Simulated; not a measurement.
## CuCl: levels with and without spin–orbit coupling

```
CELL_PARAMETERS angstrom
0.00000 2.55590 2.55590
2.55590 0.00000 2.55590
2.55590 2.55590 0.00000
ATOMIC_POSITIONS crystal
Cu 0.00000 0.00000 0.00000
Cl 0.50000 0.50000 0.50000
```

Atom numbers follow the list: Cu1, Cl2.

Structure from Materials Project entry mp-571386 (possibly hypothetical), not relaxed further.

Levels of theory: DFT, PBE, all-electron LAPW, scalar-relativistic; DFT, PBE, all-electron LAPW, Dirac equation with spin-orbit coupling.

Sampling and basis: a Γ-centred 9×9×9 k mesh, Fermi–Dirac smearing of 0.02 eV, basis error target 0.5 meV/atom, no spin polarisation.

Levels between -6 and 4 eV, each run counted from its own valence-band top. Scalar levels are listed once for both spins; with the coupling every spinor state is counted. Levels near the edges of the range can cross them.

Question: At Γ (0.000, 0.000, 0.000) the scalar-relativistic levels are -3.59 (×3), -1.62 (×3), -1.58 (×2), 0.31. What are they with spin–orbit coupling?

Answer: -3.71 (×2), -3.57 (×4), -1.79 (×4), -1.54 (×2), -1.52 (×4), 0.28 (×2).

Question: At L (0.500, 0.500, 0.500) the scalar-relativistic levels are -4.74 (×2), -1.23 (×2), -1.12, 0.00 (×2), 3.12. What are they with spin–orbit coupling?

Answer: -4.79 (×2), -4.74 (×2), -1.32 (×2), -1.28 (×2), -1.08 (×2), -0.03 (×2), 0.00 (×2), 3.09 (×2).

Question: Without the coupling the gap is 0.31 eV, indirect from L (0.5, 0.5, 0.5) to Γ (so small a gap may close at points that the mesh and path miss). And with it?

Answer: 0.28 eV, indirect from L (0.5, 0.5, 0.5) to Γ (so small a gap may close at points that the mesh and path miss).

Time and hardware: of two timed runs behind this (inputs of 2 atoms), the shorter took 7.1 s of wall time and the longer 56 s, on one thread (processor not recorded). The program was a development build.
